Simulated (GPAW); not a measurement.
Here is a GPAW 26.7.0 calculation.

Contents of TiZn3.cif:

```cif
data_TiZn3
_cell_length_a 3.88083322
_cell_length_b 3.88083322
_cell_length_c 3.88083322
_cell_angle_alpha 90.00000000
_cell_angle_beta 90.00000000
_cell_angle_gamma 90.00000000
_space_group_name_H-M_alt 'P1'
_space_group_name_Hall 'P 1'
_space_group_IT_number 1
loop_
_space_group_symop_operation_xyz
'x,y,z'
loop_
_atom_site_label
_atom_site_type_symbol
_atom_site_symmetry_multiplicity
_atom_site_Wyckoff_symbol
_atom_site_fract_x
_atom_site_fract_y
_atom_site_fract_z
_atom_site_occupancy
Zn1 Zn 1 a 0.5000000000 0.0000000000 0.5000000000 1
Zn2 Zn 1 a 0.5000000000 0.5000000000 0.0000000000 1
Zn3 Zn 1 a 0.0000000000 0.5000000000 0.5000000000 1
Ti1 Ti 1 a 0.0000000000 0.0000000000 0.0000000000 1
```

Potentials or basis: GPAW PAW data sets (gpaw-data 1.2.1), pw.

Launch:

```console
$ OMP_NUM_THREADS=1 gpaw run TiZn3.cif -p 'mode=PW(600),xc=PBE,kpts={size:(7,7,7),gamma:True},occupations={name:fermi-dirac,width:0.05},nbands=40,convergence={density:1e-05,energy:1e-05},maxiter=150,txt=gpaw.txt' --properties efs -w gs.gpw
```

Task: Predict the band gap on the k mesh.

Result: None (metal or under the smearing width).

Task: Predict the pressure.

Result: 3.1 GPa.

The PBE single point behind this (4 atoms in its input) took 27 s of wall time on one thread of Intel Xeon Platinum 8488C (Sapphire Rapids). The host was shared with other jobs.
